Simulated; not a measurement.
EuMg2Bi2:

```
Bi Eu Mg
1.0
     4.77160    0.00000    0.00000
    -2.38580    4.13233    0.00000
     0.00000    0.00000    7.83650
Bi Eu Mg
2 1 2
Cartesian
  0.0000 2.7549 5.8780
  2.3858 1.3774 1.9585
  0.0000 0.0000 0.0000
  0.0000 2.7549 2.9183
  2.3858 1.3774 4.9182
```

Base run:

- Program: an electronic-structure code
- Functional: r2SCAN
- Potentials or basis: built-in PAW
- Cutoff: 500 eV (not typed: the program's choice for these potentials)
- k mesh: 5 × 5 × 3
- Occupations: fermi-dirac, width 0.05 eV
- Spin: collinear spin, ferromagnetic start
- Starting moments: [0.0, 0.0, 7.0, 0.0, 0.0] μB

Its results: band gap on the k mesh 0.25 eV, indirect (least direct gap 0.33 eV); pressure 0.6 GPa; net moment 7.00 μB per cell; site moments Bi -0.02; Eu +6.95; Mg -0.01 μB; largest force 0.030 eV/Å.

**Question.** The run is repeated on the same cell with these changes: hubbard terms from none to Eu f U = 3 eV; hubbard projectors from none to ortho-atomic (the default). What comes out?

**Answer.** Band gap on the k mesh 0.73 eV, indirect (least direct gap 0.82 eV); pressure 0.8 GPa; net moment 7.00 μB per cell; site moments Bi -0.02; Eu +6.97; Mg -0.01 μB; largest force 0.018 eV/Å.

The U term pushes filled and empty states of the shell apart.

Caveats: the magnetic or orbital state may not be the lowest; odd divisions of the mesh miss points on the zone boundary, where band edges often lie, so the gap on the mesh can be too wide; spin-orbit coupling is left out, which as a rule narrows the gap of such compounds by several tenths of an eV; the PAW data sets come from PBE, with cores solved anew for the run's functional, which leaves a small shift of forces and pressure; without U or exact exchange the f levels are misplaced, which can shift volumes (some runs); the density of states is complete only up to the lowest level of the last band computed (some runs).

A k mesh can miss the band edges.

Timing: of two timed runs behind this (inputs of 5 atoms), the shorter needed 23 s of wall time and the longer 39 s, on 2 threads of Arm Neoverse V2. Among them: r2SCAN single point, 23 s. Launch command: `dft run input.yaml --threads 2 --pin off --max-ram 5632MiB --backend cpu --events-out ev --progress --plain --runs-dir out`. The hosts were shared with other jobs. The program was a development build.
